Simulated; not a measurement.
# WO3: Electric field gradients

The cell is a Materials Project structure (computed, not necessarily an observed phase), atoms as given.

```yaml
crystal:
  lattice:
    - [7.36613, 0.00000, 0.00000]
    - [0.00000, 7.74728, 0.00000]
    - [0.00000, 0.00000, 7.57580]
  atoms:
    - { symbol: W, position: [0.75191, 0.77964, 0.02606] }
    - { symbol: W, position: [0.74809, 0.27964, 0.02606] }
    - { symbol: W, position: [0.24809, 0.22036, 0.97394] }
    - { symbol: W, position: [0.24809, 0.77964, 0.47394] }
    - { symbol: W, position: [0.75191, 0.22036, 0.52606] }
    - { symbol: W, position: [0.74809, 0.72036, 0.52606] }
    - { symbol: W, position: [0.25191, 0.72036, 0.97394] }
    - { symbol: W, position: [0.25191, 0.27964, 0.47394] }
    - { symbol: O, position: [0.71164, 0.74258, 0.75954] }
    - { symbol: O, position: [0.49954, 0.71986, 0.03736] }
    - { symbol: O, position: [0.28836, 0.25742, 0.24046] }
    - { symbol: O, position: [0.78836, 0.75742, 0.25954] }
    - { symbol: O, position: [0.71764, 0.00569, 0.01129] }
    - { symbol: O, position: [0.99954, 0.78014, 0.96264] }
    - { symbol: O, position: [0.00046, 0.21986, 0.03736] }
    - { symbol: O, position: [0.78836, 0.24258, 0.75954] }
    - { symbol: O, position: [0.00046, 0.78014, 0.53736] }
    - { symbol: O, position: [0.49954, 0.28014, 0.53736] }
    - { symbol: O, position: [0.21764, 0.49431, 0.98871] }
    - { symbol: O, position: [0.99954, 0.21986, 0.46264] }
    - { symbol: O, position: [0.50046, 0.28014, 0.96264] }
    - { symbol: O, position: [0.21764, 0.50569, 0.48871] }
    - { symbol: O, position: [0.71164, 0.25742, 0.25954] }
    - { symbol: O, position: [0.28236, 0.00569, 0.48871] }
    - { symbol: O, position: [0.50046, 0.71986, 0.46264] }
    - { symbol: O, position: [0.71764, 0.99431, 0.51129] }
    - { symbol: O, position: [0.21164, 0.24258, 0.74046] }
    - { symbol: O, position: [0.28236, 0.99431, 0.98871] }
    - { symbol: O, position: [0.78236, 0.50569, 0.01129] }
    - { symbol: O, position: [0.28836, 0.74258, 0.74046] }
    - { symbol: O, position: [0.78236, 0.49431, 0.51129] }
    - { symbol: O, position: [0.21164, 0.75742, 0.24046] }
```

Sites (sets of like atoms) are named by element and the number of their first atom in this list.

Level of theory: DFT, PBE, plane waves and PAW, scalar-relativistic, 420 eV cutoff, Γ-centred 3×3×3 k-points, Fermi–Dirac smearing 0.02 eV.

Conventions: |V_zz| ≥ |V_yy| ≥ |V_xx|, η = (V_xx − V_yy)/V_zz, C_Q = eQV_zz/h. Directions are in the Cartesian axes of the cell vectors above, for the atom listed; none is given where the gradient is under 0.02 or η is above 0.95.

| site | first atom | first shell | V_zz (10²¹ V/m²) | η | direction of V_zz (x, y, z) |
| --- | --- | --- | --- | --- | --- |
| W | 1 | 6 O at 1.77–2.14 Å | 12.51 | 0.73 | 0.01 0.91 0.42 |
| O9 | 9 | 2 W at 1.80–2.06 Å, angle 163° | 3.43 | 0.49 | 0.12 -0.05 0.99 |
| O10 | 10 | 2 W at 1.89–1.92 Å, angle 158° | 5.20 | 0.12 | 0.99 -0.07 -0.10 |
| O13 | 13 | 2 W at 1.77–2.14 Å, angle 164° | 2.52 | 0.26 | 0.18 0.98 0.07 |

Without spin–orbit coupling the gradients at and beside W can be off by some per cent, at some sites by more.

Timing: a run of the calculation behind this (32 atoms in its input) took 83 s on one thread of Arm Neoverse V1. Launch command: `dft run input.yaml --threads 1 --pin off --max-ram 2560MiB --backend cpu --events-out ev --progress --plain --runs-dir out`. The host was shared with other jobs. The program was a development build.
